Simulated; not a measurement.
# Nb (Im-3m): notebook, part 2 of 2

Earlier steps stand in the parts before.

## (3) Relaxation of cell and atoms, BLYP+D4

File input.yaml:

```yaml
crystal:
  lattice:
    - [-1.66395, 1.66395, 1.66395]
    - [1.66395, -1.66395, 1.66395]
    - [1.66395, 1.66395, -1.66395]
  atoms:
    - { symbol: Nb, position: [0.0, 0.0, 0.0] }
hamiltonian:
  xc: blyp
  pseudopotentials: { kind: paw }
  dispersion: d4
kpoints:
  mp_grid: { grid: [11, 11, 11] }
scf:
  occupations: { method: fermi_dirac, width: 0.05 }
output:
  forces: true
  stress: true
  write_density: true
  write_potential: true
  elf: true
  volumetric_format: npy
relax:
  f_tol: 0.01
  max_steps: 40
  cell: { stress_tol: 0.05 }
```

Potentials or basis: built-in PAW.

Launch:

```console
$ dft run input.yaml --threads 2 --pin off --max-ram 5632MiB --backend cpu --events-out ev --progress --plain --runs-dir out
```

The program printed:

```text
Warning: RAYON_NUM_THREADS=2 ignored (pool sized by the plan → 2); use --threads N
Engine: dft, x86_64-unknown-linux-gnu
Pseudopotentials: kind: paw
Pseudopotential: Nb, paw, valence charge 13, recommended cutoff 420 eV (normal), Nb.paw
Functional definition: BLYP
  parameter beta = 0.0042
  parameter a = 0.04918
  parameter b = 0.132
  parameter c = 0.2533
  parameter d = 0.349
  exchange = b88_x(beta = beta)
  correlation = lyp_c(a = a, b = b, c = c, d = d)
Crystal: 1 atoms, lattice volume = 18.428 Å³
Basis set: ecut = 420 eV, 369 PW (Γ), exchange–correlation on 40×40×40 points (8 copies of the dense FFT grid, shifted against one another)
Bands: 11, of which v1, the nominal top of the filled ones, is band 7 counted from 1 (6 counted from 0)
Symmetry: 48 space group operations
Space group: Im-3m (ITA 229), of the structure as read, at distance tolerance 2.6e-5 Å
k-points: 56 of 1331
Non-local potential: Nb, projectors of the file, l = 0: 3, l = 1: 2, l = 2: 2, l = 3: 1
PAW form: soft (Blöchl's): semilocal exchange-correlation on the pseudo side does not see the compensation charge
PAW frozen core: Nb, regenerated for the run's functional, and the local potential with it (the file was generated under x = pbe(κ = 0.804, μ = 0.2195149727645171), c = pbe(β = 0.06672455060314922))
PAW one-centre angular grid: Nb, 590 points (default); XC on 64 Gauss nodes
Initial density: superposition of atomic densities (neutral atoms: chi_scale 0, normalization atom), corrected by the library's trained network
Initial wavefunctions: pseudopotential atomic-orbital guess
Functional: x = b88, c = lyp
SCF iter   1: F=—  HF=-4565.717572 eV  |F-HF|=—  |Δ(HF+E_count)|=         —  Δρ=7.11e-3  dr2=1.10e-2  ethr=1.77e-3  ⟨swp⟩=5.1  Hψ=3648  notcnv=0
preconditioner: auto → none  [metal: Δε(μ)=0.020 eV  Ē_g=7.375 eV  σ=0.050 eV  W_gap=0.10  n_scr=0 (ndim 8)  ℏωp=19.3 eV  f_vac=0.000  D(μ)=2.01/eV (n_scr^D=18)]
SCF iter   2: F=—  HF=-4565.714047 eV  |F-HF|=—  |Δ(HF+E_count)|=   3.52e-3  Δρ=1.69e-3  dr2=2.18e-4  ethr=8.48e-5  ⟨swp⟩=2.9  Hψ=1576  notcnv=0  defer=5
SCF iter   3: F=—  HF=-4565.714205 eV  |F-HF|=—  |Δ(HF+E_count)|=   1.58e-4  Δρ=7.89e-4  dr2=4.06e-5  ethr=1.68e-6  ⟨swp⟩=1.8  Hψ=728  notcnv=0  defer=5
SCF iter   4: F=—  HF=-4565.714257 eV  |F-HF|=—  |Δ(HF+E_count)|=   5.25e-5  Δρ=2.56e-5  dr2=4.24e-8  ethr=3.12e-7  ⟨swp⟩=2.1  Hψ=766  notcnv=0  defer=5
iter 5 did not close the SCF: its close was put off for the readings that it lacked (scf_convergence_deferred on its scf_iter line)
SCF iter   5: F=-4565.714258 eV  HF=-4565.714258 eV  |F-HF|=5.17e-10  |Δ(HF+E_count)|=   1.54e-7  Δρ=1.88e-6  dr2=2.32e-10  ethr=3.26e-10  ⟨swp⟩=2.1  Hψ=937  notcnv=0  defer=5
SCF iter   6: F=-4565.714258 eV  HF=-4565.714258 eV  |F-HF|=4.55e-12  |Δ(HF+E_count)|=  6.28e-10  Δρ=1.65e-7  dr2=1.20e-12  ethr=1.78e-12  ⟨swp⟩=3.8  Hψ=2641  notcnv=0
SCF 1 converged in 6 iterations: F = -4565.714258 eV  dr2 = 1.20e-12
relax step   1: F+E_penalty+E_count = -4565.71425765 eV  Δ(F+E_penalty+E_count) = +0.000e0 eV  max|allowed force component| = 0.000e0 eV/Å  Δτ_max = 0.0000 Å  P = -1.304 GPa  Ω = 18.428 Å³  (6 SCF iters, accepted)
Crystal: 1 atoms, lattice volume = 17.957 Å³
Initial density: handed on by an earlier stage of this run
Initial wavefunctions: those handed on with the density
iter 1 solved again at ethr=6.42e-7 eV; its pass at ethr=3.10e-3 eV (dr2=8.35e-5 eV) is discarded
SCF iter   1: F=—  HF=-4565.711891 eV  |F-HF|=—  |Δ(HF+E_count)|=         —  Δρ=1.04e-3  dr2=9.42e-5  ethr=6.42e-7  ⟨swp⟩=2.1  Hψ=4582  notcnv=0
preconditioner: auto → none  [metal: Δε(μ)=0.010 eV  Ē_g=7.580 eV  σ=0.050 eV  W_gap=0.05  n_scr=0 (ndim 8)  ℏωp=19.6 eV  f_vac=0.000  D(μ)=1.99/eV (n_scr^D=18)]
SCF iter   2: F=—  HF=-4565.711901 eV  |F-HF|=—  |Δ(HF+E_count)|=   9.64e-6  Δρ=4.18e-4  dr2=1.03e-5  ethr=6.42e-7  ⟨swp⟩=2.8  Hψ=914  notcnv=0
SCF iter   3: F=—  HF=-4565.711912 eV  |F-HF|=—  |Δ(HF+E_count)|=   1.13e-5  Δρ=1.43e-4  dr2=1.23e-6  ethr=7.90e-8  ⟨swp⟩=2.1  Hψ=728  notcnv=0
SCF iter   4: F=-4565.711914 eV  HF=-4565.711914 eV  |F-HF|=4.36e-9  |Δ(HF+E_count)|=   1.40e-6  Δρ=6.50e-6  dr2=3.18e-9  ethr=7.69e-10  ⟨swp⟩=5.5  Hψ=3165  notcnv=0
SCF 2 converged in 4 iterations: F = -4565.711914 eV  dr2 = 3.18e-9
relax step   2: F+E_penalty+E_count = -4565.71191379 eV  Δ(F+E_penalty+E_count) = +2.344e-3 eV  max|allowed force component| = 0.000e0 eV/Å  Δτ_max = 0.0000 Å  P = +3.031 GPa  Ω = 17.957 Å³  energy of the carried Pulay correction = +7.544e-5 eV  (4 SCF iters, dr2 threshold 1.00e-7 eV, rejected (line search))
Crystal: 1 atoms, lattice volume = 18.284 Å³
iter 1 solved again at ethr=3.56e-7 eV; its pass at ethr=3.10e-3 eV (dr2=4.63e-5 eV) is discarded
SCF iter   1: F=—  HF=-4565.714875 eV  |F-HF|=—  |Δ(HF+E_count)|=         —  Δρ=7.25e-4  dr2=4.92e-5  ethr=3.56e-7  ⟨swp⟩=2.0  Hψ=4478  notcnv=0
preconditioner: auto → none  [metal: Δε(μ)=0.019 eV  Ē_g=7.460 eV  σ=0.050 eV  W_gap=0.09  n_scr=0 (ndim 8)  ℏωp=19.4 eV  f_vac=0.000  D(μ)=1.99/eV (n_scr^D=18)]
SCF iter   2: F=—  HF=-4565.714878 eV  |F-HF|=—  |Δ(HF+E_count)|=   3.16e-6  Δρ=2.86e-4  dr2=4.90e-6  ethr=3.56e-7  ⟨swp⟩=2.8  Hψ=921  notcnv=0
SCF iter   3: F=—  HF=-4565.714884 eV  |F-HF|=—  |Δ(HF+E_count)|=   6.26e-6  Δρ=1.03e-4  dr2=6.57e-7  ethr=3.77e-8  ⟨swp⟩=2.0  Hψ=733  notcnv=0
SCF iter   4: F=—  HF=-4565.714885 eV  |F-HF|=—  |Δ(HF+E_count)|=   3.63e-7  Δρ=4.36e-6  dr2=1.76e-9  ethr=5.05e-9  ⟨swp⟩=2.2  Hψ=801  notcnv=0
SCF iter   5: F=—  HF=-4565.714885 eV  |F-HF|=—  |Δ(HF+E_count)|=   3.34e-9  Δρ=6.26e-7  dr2=2.26e-11  ethr=1.36e-11  ⟨swp⟩=2.0  Hψ=981  notcnv=0
SCF iter   6: F=-4565.714885 eV  HF=-4565.714885 eV  |F-HF|=2.73e-12  |Δ(HF+E_count)|=  2.46e-11  Δρ=4.17e-8  dr2=6.63e-14  ethr=1.00e-12  ⟨swp⟩=5.0  Hψ=2081  notcnv=0
SCF 3 converged in 6 iterations: F = -4565.714885 eV  dr2 = 6.63e-14
relax step   3: F+E_penalty+E_count = -4565.71488455 eV  Δ(F+E_penalty+E_count) = -6.269e-4 eV  max|allowed force component| = 0.000e0 eV/Å  Δτ_max = 0.0000 Å  P = -0.028 GPa  Ω = 18.284 Å³  energy of the carried Pulay correction = +2.291e-5 eV  (6 SCF iters, accepted)
Initial wavefunctions: pseudopotential atomic-orbital guess (no wavefunctions were taken with the density)
iter 1 solved again at ethr=2.78e-8 eV; its pass at ethr=3.10e-3 eV (dr2=3.62e-6 eV) is discarded
SCF iter   1: F=—  HF=-4565.714866 eV  |F-HF|=—  |Δ(HF+E_count)|=         —  Δρ=9.05e-6  dr2=1.88e-9  ethr=2.78e-8  ⟨swp⟩=3.1  Hψ=5417  notcnv=0
preconditioner: auto → none  [metal: Δε(μ)=0.020 eV  Ē_g=7.458 eV  σ=0.050 eV  W_gap=0.10  n_scr=0 (ndim 8)  ℏωp=19.4 eV  f_vac=0.000  D(μ)=2.00/eV (n_scr^D=18)]
SCF iter   2: F=—  HF=-4565.714866 eV  |F-HF|=—  |Δ(HF+E_count)|=   1.26e-7  Δρ=4.36e-6  dr2=4.03e-10  ethr=1.45e-11  ⟨swp⟩=2.1  Hψ=957  notcnv=0
SCF iter   3: F=-4565.714866 eV  HF=-4565.714866 eV  |F-HF|=1.00e-11  |Δ(HF+E_count)|=   1.04e-9  Δρ=3.34e-7  dr2=4.77e-12  ethr=1.00e-12  ⟨swp⟩=4.0  Hψ=2620  notcnv=0
SCF 4 converged in 3 iterations: F = -4565.714866 eV  dr2 = 4.77e-12
relax step   4: F+E_penalty+E_count = -4565.71486600 eV  Δ(F+E_penalty+E_count) = +1.855e-5 eV  max|allowed force component| = 0.000e0 eV/Å  Δτ_max = 0.0000 Å  P = -0.029 GPa  Ω = 18.284 Å³  stress off target by 2.91e-2 GPa  SCF on the basis re-selected at this cell (its energy is not comparable with the rows above)  (3 SCF iters)
basis re-selected at this cell: Δ(F+E_penalty+E_count) = +1.855e-5 eV, ΔP = -0.001 GPa vs the last step (what re-selecting the basis moved, of the pressure what is left beyond the Pulay correction that the steps carried, after the strain that the cell walked since its last selection, with what the two solves' SCF thresholds leave and, on support functions, any second-order correction that the steps lacked; it is no measure of the basis error at this ecutwfc). This SCF's stress stands 2.91e-2 GPa from its target on what of the cell is left free (relax.cell.stress_tol is 5.00e-2 GPa) and its largest allowed force component is 0.00e0 eV/Å (relax.f_tol is 1.00e-2 eV/Å): within both
SCF converged after 3 iterations
Free energy (F): -4565.714866 eV
Harris-Foulkes:  -4565.714866 eV  (|F-HF|=1.00e-11)
Internal energy: -4565.698635 eV  (E = F + TS)
E sigma→0 (E₀):  -4565.706750 eV
Entropy (-TS):   -0.016231 eV (-16.231 meV/atom)
Fermi energy:    17.971513 eV
--- Per-component energies (eV) ---
  E_band       = -64.949755
  E_kinetic    = 395.769580
  E_local      = -705.636783  (includes V_loc(G=0)·N_el)
  E_nonlocal   = 120.569981
  E_hartree    = 220.527316
  E_xc         = -172.625032
  E_vxc        = -209.050530  (∫ρ·V_xc dr)
  E_paw        = -3089.679815  (= ΣΔE_a)
  E_vpaw       = -107.656593  (= ΣTr[D̂ρ^β])
  E_aug_tail   = 0.000008  (compensation charges beyond the density's cutoff)
  E_ewald      = -1334.096987
  E_disp       = -0.613706  (pairwise vdW)
  E_core_change = 0.086803  (= ΣΔE_core)
  E_smearing   = -0.016231  (= −TS)
  E_closure    = -0.000000  (closes the sum)
  Σ components = -4565.714866   (vs F -4565.714866, Δ=0.00e0)
--- Forces (eV/Å), atoms counted from 1 ---
  atom   1  Nb     0.00000000     0.00000000    -0.00000000
  max |Σ_I F_I| component: 9.45e-32 eV/Å
--- Stress (GPa, compression-positive) ---
       -0.029066      -0.000000      -0.000000
       -0.000000      -0.029066       0.000000
        0.000000       0.000000      -0.029066
  P = ⅓ Tr σ = -0.0291 GPa (-0.291 kbar)
--- Band table (eV; the first three rows and the last of 56) ---
  k-point 0: bands = ["-36.4305", "-11.7760", "-11.7760", "-11.7760", "12.2603", "18.2889", "18.2889", "18.2889", "21.1618", "21.1618", "32.2517"]
  k-point 1: bands = ["-36.4124", "-11.8858", "-11.8097", "-11.7768", "12.5909", "18.0937", "18.2400", "18.6071", "20.8866", "21.1652", "32.5035"]
  k-point 2: bands = ["-36.3638", "-12.1730", "-11.8990", "-11.7790", "13.4511", "17.6157", "18.0185", "19.5284", "20.5770", "21.2103", "32.8069"]
  k-point 55: bands = ["-36.0425", "-12.6641", "-12.6441", "-12.6441", "14.4960", "14.5498", "22.8239", "22.8239", "23.2326", "26.6256", "27.8212"]
--- Relaxed structure (3 steps of the walk, 2 accepted, 1 SCFs on fresh bases) ---
  F+E_penalty+E_count = -4565.71486600 eV   max|allowed force component| = 0.000e0 eV/Å   (the final SCF, on the basis selected at the relaxed cell)
  cell:  # Å, volume = 18.2837 Å³
    - [-1.6595908263616164, 1.6595908263616164, 1.6595908263616164]
    - [1.6595908263616164, -1.6595908263616164, 1.6595908263616164]
    - [1.6595908263616164, 1.6595908263616164, -1.6595908263616164]
  atoms:
    - { symbol: Nb, position: [0.0, 0.0, 0.0] }
```

rho_z.tsv:

```text
# z_ang	rho[e/angstrom^3]
# format = dft-planar-average/11
# lattice	-1.659590826	1.659590826	1.659590826
# lattice	1.659590826	-1.659590826	1.659590826
# lattice	1.659590826	1.659590826	-1.659590826
# sites	1
# site	41	0.000000000	0.000000000	0.000000000
0.000000	1.277507e0
0.143725	1.252909e0
0.287450	1.173160e0
0.431174	1.032551e0
0.574899	8.457960e-1
0.718624	6.493238e-1
[... 12 lines left out ...]
2.587046	1.173160e0
2.730771	1.252909e0
```

v_z.tsv:

```text
# z_ang	v_es[eV]	v_tot[eV]
# format = dft-planar-average/11
# xc	blyp
# density_cutoff_ev	1680
# datasets	Nb=:simpson_from_first_knot:soft:shift=-117014
# lattice	-1.659590826	1.659590826	1.659590826
# lattice	1.659590826	-1.659590826	1.659590826
# lattice	1.659590826	1.659590826	-1.659590826
# sites	1
# site	41	0.000000000	0.000000000	0.000000000
0.000000	-3.801657e0	-1.795185e1
0.143725	-3.245044e0	-1.730558e1
0.287450	-1.641020e0	-1.541189e1
0.431174	8.264508e-1	-1.243333e1
0.574899	3.884498e0	-8.679170e0
0.718624	7.193094e0	-4.577460e0
[... 12 lines left out ...]
2.587046	-1.641020e0	-1.541189e1
2.730771	-3.245044e0	-1.730558e1
```

Wall time 3.2 s (2 threads of Intel Xeon at 2.70GHz, shared host); peak memory 0.31 GiB.

What came out:

```yaml
Free_energy: -4565.7149 eV
Relaxed_volume: 18.28 Å³/atom
Relaxed_cell: a = 2.874 Å, b = 2.874 Å, c = 2.874 Å, α = 109.47°, β = 109.47°, γ = 109.47°
Space_group_after_relaxing_to_0.05_Å: Im-3m (No. 229)
Energy_gained_by_relaxing: 0.6 meV/atom
Ionic_steps: 3
Pressure_after_relaxing: 0.0 GPa
Band_gap_on_the_k_mesh: none (metal or under the smearing width)
```

The path:
```
step  energy change (eV)  largest force (eV/Å)  volume (Å³)
   1              0.0000                0.0000        18.43
   2             -0.0006                0.0000        18.28
   3             -0.0006                0.0000        18.28
```

Final structure:
```
Nb
1.0
    -1.65959    1.65959    1.65959
     1.65959   -1.65959    1.65959
     1.65959    1.65959   -1.65959
Nb
1
Direct
  0.00000 0.00000 0.00000
```

Levels at points of the mesh, in eV from the Fermi level:
```tsv
k point	band 4	band 5	band 6	band 7	band 8	band 9
(0.00, 0.00, 0.00)	-29.75	-5.71	0.32	0.32	0.32	3.19
```

Caveat: the plane-wave basis is chosen anew once the cell has moved, so the energies of steps on either side of that aren't comparable; pairwise dispersion overbinds metals, which lowers pressure and volume; the PAW data sets come from PBE, with cores solved anew for the run's functional, which leaves a small shift of forces and pressure.
